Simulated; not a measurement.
# LiVS2 (P-3m1): bands and what follows from them

Aim: the bands of LiVS2 (P-3m1) near the Fermi level, with what follows from them: the Fermi surface and transport coefficients.

Method: DFT PBE, scalar-relativistic, plane waves, PAW.

2 further runs of the same task are left out: 2 set aside as unsound or not needed.

**1. The structure to begin with**

It takes space group P-3m1 (No. 164, trigonal). The conventional cell has a = 3.433 Å, b = 3.433 Å, c = 5.953 Å, α = 90.00°, β = 90.00°, γ = 120.00°. Li (site symmetry -3m) has 6 S at 2.54 Å in its first shell of neighbours. V (site symmetry -3m) has 6 S at 2.42 Å in its first shell of neighbours. S (site symmetry 3m) is surrounded by 3 V at 2.42 Å and 3 Li at 2.54 Å.

Coordinates:

```
CELL_PARAMETERS angstrom
3.43255 0.00000 0.00000
-1.71627 2.97267 0.00000
0.00000 0.00000 5.95268
ATOMIC_POSITIONS crystal
Li 0.00000 0.00000 0.50000
V 0.00000 0.00000 0.00000
S 0.33333 0.66667 0.23398
S 0.66667 0.33333 0.76602
```

Origin of the cell: volume kept, shape and atoms relaxed. An earlier run on this cell at PBE gave 2.76 GPa at 15.185 Å³/atom (12×12×6 mesh), metallic, spin moments in the atoms' spheres V 1.61 μB.

**2. Bands on a fine mesh, Fermi surface**

Input file input.yaml:

```yaml
crystal:
  lattice:
    - [3.4325457802, 0.0, 0.0]
    - [-1.7162728901, 2.9726718453, 0.0]
    - [0.0, 0.0, 5.9526753105]
  atoms:
    - { symbol: Li, position: [0.0, 0.0, 0.5] }
    - { symbol: V, position: [0.0, 0.0, 0.0], spin: 1.77 }
    - { symbol: S, position: [0.3333333333, 0.6666666667, 0.2339805344] }
    - { symbol: S, position: [0.6666666667, 0.3333333333, 0.7660194656] }
basis:
  ecutwfc: 420
  ecutrho_ratio: 4
kpoints:
  mp_grid: { grid: [12, 12, 6] }
hamiltonian:
  xc: pbe
scf:
  occupations: { method: gaussian, width: 0.05 }
  lower_state_search: "off"
output:
  forces: true
  stress: true
  eigenvalues: true
  populations: true
  eigenstates:
    nscf_kmesh: { grid: [16, 16, 8] }
    de_dk: true
    e_range: [-2.5, 2.5]
  write_density: true
  write_potential: true
  elf: true
  volumetric_format: npy
magnetization:
  spin_polarized: true
checkpoint:
  read: start.run
  write: ck
  compress: false
  write_wavefunctions: false
  write_every: 100000
```

The run starts from a saved state of the same cell, the folder start.run.

The run is started by

```console
$ dft run input.yaml --threads 4 --pin off --max-ram 9216MiB --backend cpu --events-out ev --progress --plain --runs-dir out
```

Output:

```text
Warning: checkpoint.read: spin seed differs: saved 89ea67005ccb…, current 383d324f010b…; the loaded state replaces the seed-built initial guess (but the starting_ns of a DFT+U solve that opens without the state's occupation matrices), so the run may converge into the producing seed's basin, or, where the symmetry group that follows from this deck's starting moments and starting_ns does not hold the saved magnetisation, lose that magnetisation at its first build. Where atoms have moved since the state was saved, this difference can also decide whether moments are moved with them. A self-consistent run of this deck without the state starts from its starting moments and, under a DFT+U term, its starting_ns
Warning: RAYON_NUM_THREADS=4 ignored (pool sized by the plan → 4); use --threads N
Engine: dft, aarch64-unknown-linux-gnu
Pseudopotentials: kind: paw
Pseudopotential: Li, paw, valence charge 3, recommended cutoff 420 eV (normal), Li.paw
Pseudopotential: V, paw, valence charge 13, recommended cutoff 420 eV (normal), V.paw
Pseudopotential: S, paw, valence charge 6, recommended cutoff 420 eV (normal), S.paw
Functional definition: PBE
  parameter kappa = 0.804
  parameter beta = 0.06672455060314922
  exchange = pbe_x(kappa = kappa, mu = beta*pi^2/3)
  correlation = pbe_c(beta = beta)
Crystal: 4 atoms, lattice volume = 60.740 Å³
Basis set: ecut = 420 eV, 1159 PW (Γ), exchange–correlation on 48×48×80 points (8 copies of the dense FFT grid, shifted against one another)
Bands: 19, of which v1, the nominal top of the filled ones, is band 14 counted from 1 (13 counted from 0)
Symmetry: 12 space group operations
Space group: P-3m1 (ITA 164), of the structure as read, at distance tolerance 3.9e-5 Å
Magnetic group: BNS 164.85 (UNI 1315), of the structure as read, at distance tolerance 3.9e-5 Å
k-points: 100 of 864
Non-local potential: Li, projectors of the file, l = 0: 3, l = 1: 2, l = 2: 1
Non-local potential: V, projectors of the file, l = 0: 3, l = 1: 2, l = 2: 3, l = 3: 1
Non-local potential: S, projectors of the file, l = 0: 2, l = 1: 2, l = 2: 2
PAW form: soft (Blöchl's): semilocal exchange-correlation on the pseudo side does not see the compensation charge
PAW one-centre angular grid: Li, 110 points (default); XC on 64 Gauss nodes
PAW one-centre angular grid: V, 590 points (default); XC on 64 Gauss nodes
PAW one-centre angular grid: S, 110 points (default); XC on 64 Gauss nodes
Initial density: read from a saved state, or passed on in memory by an earlier SCF of this step, an earlier step, the calling program or the single point that the run made first
Starting moments: Σ|m| = 1.77 μB on 1 of 4 sites; this step starts from the density that it was given
Initial wavefunctions: pseudopotential atomic-orbital guess
Functional: x = pbe(κ = 0.804, μ = 0.2195149727645171), c = pbe(β = 0.06672455060314922)
iter 1 solved again at ethr=1.80e-7 eV; its pass at ethr=3.10e-3 eV (dr2=5.04e-5 eV) is discarded
SCF iter   1: F=—  HF=-4925.605251 eV  |F-HF|=—  |Δ(HF+E_count)|=         —  Δρ=3.88e-7 (↑3.88e-7 ↓3.37e-7)  dr2=6.54e-10  dr2_m=1.43e-11  M=1.960 μB ∫|m|=2.086 μB  β_m=0.30  ethr=1.80e-7  ⟨swp⟩=3.0  Hψ=27076  notcnv=0
eigensolver tolerance schedule: the retry pair's looser diagonalisation over-reported the residual by 77053.35 of it (diagonalisation noise at an unbounded share of the residual, at the tolerance the schedule requests for it); recorded, not acted on — ethr = c·dr2/N_el stays at c = 1.0e-1
preconditioner: auto → Kerker (q_TF=auto, 2.398 Å⁻¹)  [metal: Δε(μ)=0.005 eV  Ē_g=7.991 eV  σ=0.050 eV  W_gap=0.05  n_scr=22 (ndim 8)  ℏωp=20.2 eV  f_vac=0.000  D(μ)=3.77/eV (n_scr^D=36)]
spin=Collinear: Kerker preconditioning applied to the charge; magnetization (m = ρ↑ − ρ↓) channel mixes plain (no charge-response kernel on spin).
SCF iter   2: F=—  HF=-4925.605251 eV  |F-HF|=—  |Δ(HF+E_count)|=   4.00e-7  Δρ=2.96e-7 (↑2.96e-7 ↓2.22e-7)  dr2=3.23e-10  dr2_m=6.97e-12  M=1.960 μB ∫|m|=2.086 μB  β_m=0.50  ethr=2.34e-12  ⟨swp⟩=3.0  Hψ=8419  notcnv=0
SCF iter   3: F=—  HF=-4925.605251 eV  |F-HF|=—  |Δ(HF+E_count)|=  2.73e-11  Δρ=1.58e-7 (↑1.58e-7 ↓1.57e-7)  dr2=2.13e-10  dr2_m=8.53e-13  M=1.960 μB ∫|m|=2.086 μB  β_m=0.55  ethr=1.15e-12  ⟨swp⟩=1.6  Hψ=4674  notcnv=0
SCF iter   4: F=—  HF=-4925.605251 eV  |F-HF|=—  |Δ(HF+E_count)|=  6.37e-12  Δρ=1.52e-7 (↑1.52e-7 ↓1.18e-7)  dr2=5.37e-11  dr2_m=1.68e-12  M=1.960 μB ∫|m|=2.086 μB  β_m=0.50  ethr=1.00e-12  ⟨swp⟩=1.1  Hψ=3848  notcnv=0
SCF iter   5: F=—  HF=-4925.605251 eV  |F-HF|=—  |Δ(HF+E_count)|=  1.36e-11  Δρ=1.31e-7 (↑1.23e-7 ↓1.31e-7)  dr2=2.01e-11  dr2_m=4.67e-13  M=1.960 μB ∫|m|=2.086 μB  β_m=0.75  ethr=1.00e-12  ⟨swp⟩=1.0  Hψ=3800  notcnv=0
SCF iter   6: F=-4925.605251 eV  HF=-4925.605251 eV  |F-HF|=0.00e0  |Δ(HF+E_count)|=  8.19e-12  Δρ=5.06e-8 (↑5.03e-8 ↓5.06e-8)  dr2=4.06e-12  dr2_m=9.67e-14  M=1.960 μB ∫|m|=2.086 μB  ethr=1.00e-12  ⟨swp⟩=4.4  Hψ=12209  notcnv=0
SCF 1 converged in 6 iterations: F = -4925.605251 eV  dr2 = 4.06e-12
NSCF: frozen V_eff on 213 k-points
SCF converged after 6 iterations
Magnetization: 1.9595 μB (14.9798 up, 13.0202 down)
Absolute magnetization: 2.0866 μB (∫|ρ↑−ρ↓|, with the PAW one-centre terms)
Spin contamination: 0.0271 ħ² per cell (⟨S²⟩ above its minimum at these occupations)
Per-site moments (μB) at R_I (Å): [(0.008030611988811422, 1.0464025161793764), (1.6124017603629774, 0.9991850983117886), (-0.010782234607618407, 0.9991850983117886), (-0.010782234607618313, 0.9991850983117886)]
Free energy (F): -4925.605251 eV
Harris-Foulkes:  -4925.605251 eV  (|F-HF|=0.00e0)
Internal energy: -4925.600535 eV  (E = F + TS)
E sigma→0 (E₀):  -4925.602893 eV
Entropy (-TS):   -0.004716 eV (-1.179 meV/atom)
Fermi energy:    9.034827 eV
--- Per-component energies (eV) ---
  E_band       = -297.549202
  E_kinetic    = 574.378421
  E_local      = -1937.937381  (includes V_loc(G=0)·N_el)
  E_nonlocal   = -20.579409
  E_hartree    = 832.168553
  E_xc         = -337.006953
  E_vxc        = -356.217639  (∫ρ·V_xc dr)
  E_paw        = -2335.440694  (= ΣΔE_a)
  E_vpaw       = -221.530661  (= ΣTr[D̂ρ^β])
  E_aug_tail   = 0.000287  (compensation charges beyond the density's cutoff)
  E_ewald      = -1701.183359
  E_smearing   = -0.004716  (= −TS)
  E_closure    = 0.000000  (closes the sum)
  Σ components = -4925.605251   (vs F -4925.605251, Δ=0.00e0)
--- Forces (eV/Å), atoms counted from 1 ---
  atom   1  Li     0.00000000     0.00000000     0.00000000
  atom   2  V      0.00000000     0.00000000     0.00000000
  atom   3  S     -0.00000000     0.00000000     0.01594823
  atom   4  S      0.00000000    -0.00000000    -0.01594823
  max |Σ_I F_I| component: 3.47e-18 eV/Å
--- Stress (GPa, compression-positive) ---
        2.764730       0.000000      -0.000000
        0.000000       2.764730       0.000000
       -0.000000       0.000000       2.736240
  P = ⅓ Tr σ = 2.7552 GPa (27.552 kbar)
--- Band table (eV; the first three rows and the last of 200) ---
  k-point 0 ↑: bands = ["-56.3112", "-36.9747", "-30.2085", "-30.1181", "-30.1181", "-5.5079", "-4.0542", "2.6772", "5.4945", "5.4945", "7.5698", "8.0631", "8.0631", "8.1232", "8.1232", "8.3277", "11.2854", "11.2854", "13.6051"]
  k-point 1 ↑: bands = ["-56.3112", "-36.9748", "-30.2084", "-30.1181", "-30.1181", "-5.4614", "-4.1392", "2.8910", "5.4997", "5.4997", "6.9959", "8.0508", "8.0508", "8.1099", "8.1099", "8.6026", "11.3291", "11.3291", "13.6439"]
  k-point 2 ↑: bands = ["-56.3112", "-36.9748", "-30.2084", "-30.1181", "-30.1181", "-5.3491", "-4.3256", "3.4306", "5.5101", "5.5101", "6.0772", "8.0344", "8.0344", "8.0751", "8.0751", "8.8179", "11.4189", "11.4189", "13.9462"]
  k-point 99 ↓: bands = ["-54.5502", "-36.9674", "-28.5908", "-28.3634", "-28.3634", "-3.6220", "-3.6220", "3.8385", "3.8385", "4.0320", "5.0662", "5.9920", "5.9920", "10.2322", "10.6467", "10.6467", "11.9185", "11.9185", "14.6693"]
--- Löwdin populations: 4 sites ---
  site symbol       q [e]    m [muB]
     0     Li      2.3619     0.0059
     1      V     12.2410     1.9840
     2      S      6.5915    -0.0368
     3      S      6.5915    -0.0368
  spilling = 0.007642 (of n_electrons = 28.000000)
--- Fermi surface from the table of eigenstates, both spin states counted (twice the sheets' area in a run without spin) ---
  How far the three rows differ hints at the mesh's error and does not bound it.
  reading                E - E_F (eV)   area (Å⁻²)  resistivity times mean free path along x, y, z (Ω·m²), under one mean free path over the surface
  by tetrahedra               -0.0075       10.349  2.9703e-15  2.9703e-15  2.9217e-15
  by the states' slopes       -0.0042       11.493  2.5939e-15  2.5939e-15  2.8026e-15
  on every second point       -0.0096        7.988  4.0859e-15  4.0859e-15  3.3966e-15
```

Wall time 7 s (4 threads of Arm Neoverse V2, shared host); peak memory 0.52 GiB.

In short: volume 15.185 Å³/atom, pressure 2.76 GPa, metallic, spin moments in the atoms' spheres V 1.61 μB.

Bands that cross the Fermi level on the 16×16×8 mesh (edges cut at 2.5 eV from it):

| spin | band | lowest (eV) | highest (eV) |
| --- | --- | --- | --- |
| down | 14 | -0.14 | 1.21 |
| up | 15 | -0.99 | 0.12 |
| up | 16 | -0.71 | 0.43 |

Density in a lattice plane of the grid's cell (edges 3.43 and 5.95 Å, at 0.000 of the third edge), which holds Li and V.

Values in e/Å³, 12 rows by 6 columns:
```
 6.18  1.47  0.25  0.24  0.25  1.47
 0.33  0.26  0.34  0.43  0.34  0.26
 0.12  0.17  0.34  0.48  0.34  0.17
 0.08  0.11  0.21  0.29  0.21  0.11
 1.43  0.11  0.10  0.12  0.10  0.11
 9.45  0.46  0.06  0.06  0.06  0.46
 1.43  0.11  0.10  0.12  0.10  0.11
 0.08  0.11  0.21  0.29  0.21  0.11
 0.12  0.17  0.34  0.48  0.34  0.17
 0.33  0.26  0.34  0.43  0.34  0.26
 6.18  1.47  0.25  0.24  0.25  1.47
16.80  4.19  0.22  0.15  0.22  4.19
```
Columns run along the first of these edges and rows up along the second, over one cell in 6 and 12 even steps from the bottom left corner. Atoms in the plane (fractional): Li at (0.00, 0.50), V at (0.00, 0.00).

ELF in the same plane.

Ten even steps from '0' (0.02) to '9' (1.00):
```
77631122211367
65311355531135
21114667664111
00136777776310
11246777776421
01246777776421
00024666664200
10002345432000
97200111110027
99500000000059
97200111110027
10002345432000
00024666664200
01246777776421
11246777776421
00136777776310
21114667664111
65311355531135
77631122211367
67741011101477
```
Columns run along the first of these edges and rows up along the second, over one cell in 14 and 20 even steps from the bottom left corner. Atoms in the plane (fractional): Li at (0.00, 0.50), V at (0.00, 0.00).

Both are smooth fields of the valence electrons: close to the nuclei they are not physical.

Spin density (up less down) in a lattice plane of the grid's cell (edges 3.43 and 5.95 Å, at 0.000 of the third edge), which holds Li and V.

Values in e/Å³, 12 rows by 6 columns:
```
 0.80  0.22  0.04  0.01  0.04  0.22
 0.12  0.05  0.01  0.00  0.01  0.05
 0.03  0.02  0.00 -0.01  0.00  0.02
 0.00  0.00  0.00  0.00  0.00  0.00
 0.00  0.00  0.00  0.00  0.00  0.00
 0.00  0.00  0.00  0.00  0.00  0.00
 0.00  0.00  0.00  0.00  0.00  0.00
 0.00  0.00  0.00  0.00  0.00  0.00
 0.03  0.02  0.00 -0.01  0.00  0.02
 0.12  0.05  0.01  0.00  0.01  0.05
 0.80  0.22  0.04  0.01  0.04  0.22
 2.34  0.65  0.06  0.01  0.06  0.65
```
Columns run along the first of these edges and rows up along the second, over one cell in 6 and 12 even steps from the bottom left corner. Atoms in the plane (fractional): Li at (0.00, 0.50), V at (0.00, 0.00).

Maxima of ELF outside the ion cores: 0.90 on the S–Li line, 0.9 Å from S; 0.88 on the S–V line, 0.9 Å from S.

[end of part 1 of 2]
